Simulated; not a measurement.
**TaSeS under changes of volume**

One of the cells (21.778 Å³/atom); the others are scaled copies at fixed shape and fractional positions:

```
CELL_PARAMETERS angstrom
3.43333 0.00000 0.00000
-1.71666 2.97335 0.00000
0.00000 0.00000 6.39995
ATOMIC_POSITIONS crystal
Ta 0.00000 0.00000 0.01060
Se 0.66667 0.33333 0.74391
S 0.33333 0.66667 0.24549
```

The cell comes from a database or a generator and needn't be the stable form of this composition.

```yaml
Program: an electronic-structure code
Functional: LDA
Potentials_or_basis: all-electron LAPW, scalar-relativistic
Cutoff: 266 eV (chosen from the basis error)
Basis_error_allowed: 0.002 eV/atom
k_mesh: 9 × 9 × 4
Occupations: fermi-dirac, width 0.05 eV
Spin: no spin polarisation
```

```csv
volume (Å³/atom),energy over the lowest point (meV/atom),pressure (GPa),largest force (eV/Å)
20.471,0.00,0.1,0.311
20.907,3.42,-2.5,0.037
21.342,13.42,-4.8,0.341
21.778,29.33,-6.8,0.622
22.213,50.53,-8.7,0.881
22.649,?,?,?
23.085,106.66,-11.8,1.344
```

Task: What does the run at 22.649 Å³/atom give?

Result: Energy over the lowest point 76.47 meV/atom; pressure -10.3 GPa; largest force 1.122 eV/Å.

Worked out: A Birch-Murnaghan fit of order 3 (a polynomial in V^(-2/3)) to the other rows has its minimum at 20.48 Å³/atom with B0 = V·E''(V) = 127 GPa and B' = 4.3 at fixed shape and positions, which overstates the stiffness. It gives 76.47 meV/atom at 22.649 Å³/atom, against the run's 76.47, and -dE/dV = -10.3 GPa, against -10.3.

Energies are extrapolated to zero smearing.

Caveats: forces of over 1 eV/Å show positions far from the minimum, so gaps and moduli don't describe the material at rest (some runs).

The runs don't all hold the same shells in valence.

Time and hardware: 7 timed runs behind this (LDA single point; inputs of 3 atoms) took 19 to 23 s of wall time each (median 23 s), on 2 threads of Arm Neoverse V2. Launch command: `dft run input.yaml --threads 2 --pin off --max-ram 8192MiB --backend cpu --events-out ev --progress --plain --runs-dir out`. The hosts were shared, so the times are rough. The program was a development build.
